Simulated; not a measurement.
## Calculated ³³S NMR of the central transition for La2SnS5

Cell: a Materials Project structure (computed, not necessarily an observed phase), atoms as given.

Space group Pbam (No. 55); a = 7.9839, b = 11.3341, c = 4.0190 Å.

| site | Wyckoff | site symmetry | x | y | z |
| --- | --- | --- | --- | --- | --- |
| La | 4h | ..m | 0.5751 | 0.1689 | 0.5000 |
| Sn | 2a | ..2/m | 0.5000 | 0.5000 | 0.0000 |
| S7 | 4h | ..m | 0.6872 | 0.4307 | 0.5000 |
| S11 | 4g | ..m | 0.8577 | 0.2016 | 0.0000 |
| S13 | 2c | ..2/m | 0.5000 | 0.0000 | 0.0000 |

One atom of each set is listed.

Level of theory: DFT, r2SCAN, plane waves and PAW, scalar-relativistic, 500 eV cutoff, Γ-centred 4×3×8 k-points, Fermi–Dirac smearing 0.05 eV.

³³S has I = 3/2 and Q = -69.40 mb (Pyykkö 2018); at 14.1 T its Larmor frequency is ν₀ = 46.1 MHz. Only the quadrupole interaction is simulated: positions count from each site's isotropic chemical shift, and shift anisotropy, dipolar and J coupling are left out.

(1) What does the ³³S spectrum (static powder) show for each site?

Answers

(1) 

```json
{"site": "S7", "first shell": "2 Sn at 2.62 Å, angle 100°; also 3 La at 3.10–3.30 Å", "C_Q (MHz)": "-14.3", "η": "0.88", "P_Q (MHz)": "16.0", "δ_QIS (ppm)": "-3019", "breadth (kHz)": "1041"}
{"site": "S11", "first shell": "1 Sn at 2.55 Å, 4 La at 3.03–3.04 Å", "C_Q (MHz)": "-10.6", "η": "0.19", "P_Q (MHz)": "10.7", "δ_QIS (ppm)": "-1333", "breadth (kHz)": "369"}
{"site": "S13", "first shell": "4 La at 2.84 Å", "C_Q (MHz)": "5.99", "η": "0.36", "P_Q (MHz)": "6.12", "δ_QIS (ppm)": "-440", "breadth (kHz)": "134"}
```

δ_QIS = −(ν_Q²/30ν₀²)[I(I+1) − 3/4](1 + η²/3) × 10⁶ ppm with ν_Q = 3|C_Q|/[2I(2I−1)]; it falls as 1/B₀² in ppm, and the breadth as 1/B₀ in kHz.

At S11 V_zz points along its shortest bond, to Sn (within 1°).

With ν_Q/ν₀ up to 0.15, terms beyond second order are no longer negligible.

Without spin–orbit coupling (the program notes it for La and Sn) the gradients can shift by some per cent, and by up to a factor of two, as the program warns. With a gap of 0.22 eV under a smearing of 0.05 eV the band edges are partly filled, so small gradients can hang on the smearing and the k-mesh.

Cost: the run behind this (16 atoms in its input) needed 1.7 min of wall time on one thread of Intel Xeon 6975P-C (Granite Rapids). The command was `dft run input.yaml --threads 1 --pin off --max-ram 2560MiB --backend cpu --events-out ev --progress --plain --runs-dir out`. The host was shared, so the time is rough. The program was a development build.
